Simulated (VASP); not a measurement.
SiC (Moissanite 3C):

```
CELL_PARAMETERS angstrom
0.00000 2.17900 2.17900
2.17900 0.00000 2.17900
2.17900 2.17900 0.00000
ATOMIC_POSITIONS crystal
Si 0.00000 0.00000 0.00000
C 0.75000 0.75000 0.75000
```

| Quantity | Value |
| --- | --- |
| Program | VASP 6.6.1 |
| Task | relaxation of cell and atoms |
| Functional | HSEsol |
| Potentials or basis | VASP PAW PBE potentials, release 64 (Si, C) |
| Cutoff | 600 eV |
| k mesh | 5 × 5 × 5 |
| Occupations | fermi-dirac, width 0.05 eV |
| Spin | no spin polarisation |

At the start: pressure -3.9 GPa; volume 10.35 Å³/atom.

**Question.** How do energy, volume and symmetry change on relaxing?

**Answer.** Over 3 steps the energy falls by 2.1 meV/atom and the volume is 10.17 Å³/atom (-1.7 %); space group F-43m (No. 216, to 0.05 Å).

Step by step:
| step | energy change (eV) | largest force (eV/Å) | pressure (GPa) | volume (Å³) |
| --- | --- | --- | --- | --- |
| 1 | 0.0000 | 0.0000 | -3.86 | 20.69 |
| 2 | 0.0016 | 0.0000 | 4.81 | 19.96 |
| 3 | -0.0042 | 0.0000 | -0.01 | 20.35 |

Final structure:
```xyz
2
Lattice="0.0000 2.1669 2.1669 2.1669 0.0000 2.1669 2.1669 2.1669 0.0000" Properties=species:S:1:pos:R:3 pbc="T T T"
Si    0.0000    0.0000    0.0000
C     3.2504    3.2504    3.2504
```

Caveat: the k mesh is coarse (spacing up to 0.50 Å⁻¹), so the values aren't converged, least of all with exact exchange; the PAW data sets were made with another functional, which shifts forces and pressure a little.

Cost: the HSEsol cell relaxation behind this (2 atoms in its input) took 4.5 min of wall time on one MPI rank of Intel Xeon Platinum 8488C (Sapphire Rapids). Launch command: `mpirun -np 1 vasp_std > vasp.out`. The host was shared with other jobs, which can slow a run.
